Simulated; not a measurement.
## Relaxing Ti5Te4

Computed with DFT PBE, scalar-relativistic, plane waves, PAW. Cutoff 420 eV, Γ-centred k mesh, Gaussian smearing, no spin polarisation in the final step.

A relaxed cell is given with its space group left out.

```
Ti Te
1.0
    -5.11364    5.11364    1.86705
     5.11364   -5.11364    1.86705
     5.11364    5.11364   -1.86705
Ti Te
5 4
Cartesian
  0.0000 0.0000 0.0000
  3.2065 3.8538 0.0000
  6.3735 3.2065 0.0000
  1.9071 1.2598 1.8671
  -1.2598 1.9071 1.8671
  0.5928 2.8565 0.0000
  7.3708 0.5928 0.0000
  4.5209 2.2571 1.8671
  -2.2571 4.5209 1.8671
```

The zero of energy is the elements' standard structures at the same level; no fitted shifts are applied.

Problem. What space group does it have?

Solution. I4/m (No. 87). Conventional cell: a = 10.227 Å, c = 3.734 Å. Ti on Wyckoff site a (1 atom of the primitive cell) is coordinated by 4 Te at 2.92 Å, 8 Ti at 2.95 Å and 2 Ti at 3.73 Å; Ti on Wyckoff site h (4 atoms of the primitive cell) has 5 Te at 2.79–2.80 Å and 2 Ti at 2.95 Å (next Ti at 3.23 Å); around Te lie 6 Ti at 2.79–2.92 Å.

Problem. How far does it lie from the elements in energy?

Solution. -0.69 eV/atom.

Problem. Is it a metal?

Solution. Yes, bands cross the Fermi level on the 10×10×10 mesh.

The final run used a 10×10×10 mesh on its 9-atom cell and 0.10 eV smearing. For metals, differences of a few meV/atom aren't resolved. Spin–orbit coupling is left out.

Cost: 2 runs of about 9 core-minutes in all, on Intel Xeon 6975P-C (Granite Rapids) (shared hosts).